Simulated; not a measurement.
# ScAl₂: equilibrium cell

Method: plane-wave DFT with PAW (420 eV, 500 eV for r²SCAN). Each run relaxes cell and atoms to zero pressure from this start:

```yaml
crystal:
  lattice:
    - [0.00000, 3.77765, 3.77765]
    - [3.77765, 0.00000, 3.77765]
    - [3.77765, 3.77765, 0.00000]
  atoms:
    - { symbol: Sc, position: [0.50000, 0.50000, 0.50000] }
    - { symbol: Sc, position: [0.75000, 0.75000, 0.75000] }
    - { symbol: Al, position: [0.12500, 0.12500, 0.12500] }
    - { symbol: Al, position: [0.62500, 0.12500, 0.12500] }
    - { symbol: Al, position: [0.12500, 0.62500, 0.12500] }
    - { symbol: Al, position: [0.12500, 0.12500, 0.62500] }
```

| Quantity | Value |
| --- | --- |
| Γ-centred k-mesh | 8×8×8 |
| occupation rule | Gaussian smearing, 0.1 eV |
| spin treatment | unpolarised |

Lengths are those of the conventional cell, space group Fd-3m.

Order by relaxed volume, smallest first.
A. PBEsol
B. LDA
C. PBE
D. r2SCAN

B (17.24 Å³/atom), A (17.77 Å³/atom), D (17.97 Å³/atom), C (18.19 Å³/atom).

| functional | a (Å) | volume (Å³/atom) | gap on mesh (eV) |
| --- | --- | --- | --- |
| LDA | 7.452 | 17.24 | metal |
| PBEsol | 7.527 | 17.77 | metal |
| PBE | 7.587 | 18.19 | metal |
| r2SCAN | 7.555 | 17.97 | metal |

Cost: 4 runs of about 3.1 core-minutes in all, on Intel Xeon Processor @ 2.50GHz (Skylake/Cascade Lake) (shared hosts).